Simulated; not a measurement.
Two inputs for Hg3AsS4Cl

This input was run with an electronic-structure code:

```yaml
crystal:
  lattice:
    - [7.431, 0.0, 0.0]
    - [-3.7155, 6.4354347755, 0.0]
    - [0.0, 0.0, 9.003]
  atoms:
    - { symbol: Hg, position: [0.495895, 0.99179, 0.2473] }
    - { symbol: Hg, position: [0.504105, 0.495895, 0.7473] }
    - { symbol: Hg, position: [0.00821, 0.504105, 0.2473] }
    - { symbol: Hg, position: [0.504105, 0.00821, 0.7473] }
    - { symbol: Hg, position: [0.495895, 0.504105, 0.2473] }
    - { symbol: Hg, position: [0.99179, 0.495895, 0.7473] }
    - { symbol: As, position: [0.0, 0.0, 0.2246] }
    - { symbol: As, position: [0.0, 0.0, 0.7246] }
    - { symbol: S, position: [0.2972, 0.1486, 0.3614] }
    - { symbol: S, position: [0.1486, 0.2972, 0.8614] }
    - { symbol: S, position: [0.8514, 0.1486, 0.3614] }
    - { symbol: S, position: [0.7028, 0.8514, 0.8614] }
    - { symbol: S, position: [0.8514, 0.7028, 0.3614] }
    - { symbol: S, position: [0.1486, 0.8514, 0.8614] }
    - { symbol: S, position: [0.3333333333, 0.6666666667, 0.1086] }
    - { symbol: S, position: [0.6666666667, 0.3333333333, 0.6086] }
    - { symbol: Cl, position: [0.6666666667, 0.3333333333, 0.028] }
    - { symbol: Cl, position: [0.3333333333, 0.6666666667, 0.528] }
kpoints:
  mp_grid: { grid: [5, 5, 3] }
scf:
  occupations: { method: fermi_dirac, width: 0.02 }
  max_iter: 75
hamiltonian:
  xc: pbe
  pseudopotentials: { kind: paw }
  hubbard: { sites: [{ species: Hg, l: p, u_eff: 20.0 }] }
output:
  forces: true
  stress: true
  populations: true
  efg:
    quadrupole_moments_barn: { Hg: 0.387, As: 0.311, S: -0.0694, Cl: -0.08112 }
    contact_densities: true
```

It converged. Of its output the block on the nuclei alone is shown, without the SCF iterations, energies, forces and stress (one atom of each set):

```
--- PAW observables at the nuclei: V_zz in 10²¹ V/m², potentials from the cell's mean, atoms counted from 1 ---
  atom   1  Hg V_zz =   +29.707730   η = 0.3507   by run symmetry: allowed   C_q = +277.9936 MHz
            electrostatic potential = -16787.463768 V   contact ρ = 14129345.952286 e/Å³
  atom   7  As V_zz =   -14.145443   η = 0.0000   by run symmetry: allowed   C_q = -106.3730 MHz
            electrostatic potential = -4514.172747 V   contact ρ = 235530.139198 e/Å³
  atom   9  S  V_zz =   +12.942961   η = 0.3027   by run symmetry: allowed   C_q = -21.7194 MHz
            electrostatic potential = -1636.006807 V   contact ρ = 19776.570979 e/Å³
  atom  15  S  V_zz =    -4.246621   η = 0.0000   by run symmetry: allowed   C_q = +7.1262 MHz
            electrostatic potential = -1636.527435 V   contact ρ = 19777.642937 e/Å³
  atom  17  Cl V_zz =    +1.071118   η = 0.0000   by run symmetry: allowed   C_q = -2.1010 MHz
            electrostatic potential = -1781.425669 V   contact ρ = 24099.473644 e/Å³
```

(1) Can these gradients be trusted, and how do they compare with a run on standard settings?

## Answers

(1) No. Against the standard input the change is `hamiltonian.hubbard`: not typed → {sites: [{species: Hg, l: p, u_eff: 20.0}]}; `scf.max_iter`: not typed → 75. A site carries the number of its first atom; V_zz in 10²¹ V/m².

```
site  V_zz standard  η standard  V_zz here  η here
  Hg           38.5        0.33       29.7    0.35
  As         -15.69        0.00     -14.15    0.00
  S9           9.55        0.73      12.94    0.30
 S15          -4.34        0.00      -4.25    0.00
  Cl           1.04        0.00       1.07    0.00
```

The largest change of V_zz is on Hg, from 38.5 to 29.7. In per cent, |V_zz| changes by -23 on Hg, -10 on As, -2 to +36 on S, +3 on Cl (all sites that start above 0.5). Where |V_zz| stays above 0.1, η moves most on S9, from 0.73 to 0.30. At these positions the changed run has forces up to 1.7 eV/Å, so its atoms aren't at their own equilibrium. Its pressure is 16 GPa, against 4 GPa in the reference run. SCF iterations: 7 and 10. The changed input holds an enormous U, so its numbers aren't properties of the crystal.

On the reference run: The largest force is 0.5 eV/Å, so the atoms aren't at the calculated equilibrium and relaxing them would move these values. Spin–orbit coupling is left out, which by the program's warning shifts gradients at and beside heavy atoms such as Hg by some per cent, and by up to a factor of two.

Timing: of two timed runs behind this (inputs of 18 atoms), the shorter needed 56 s of wall time and the longer 72 s, on one thread of AMD EPYC 7R13 (Zen 3). Launch command: `dft run input.yaml --threads 1 --pin off --max-ram 3072MiB --backend cpu --events-out ev --progress --plain --runs-dir out`. The hosts were shared with other jobs. The program was a development build.
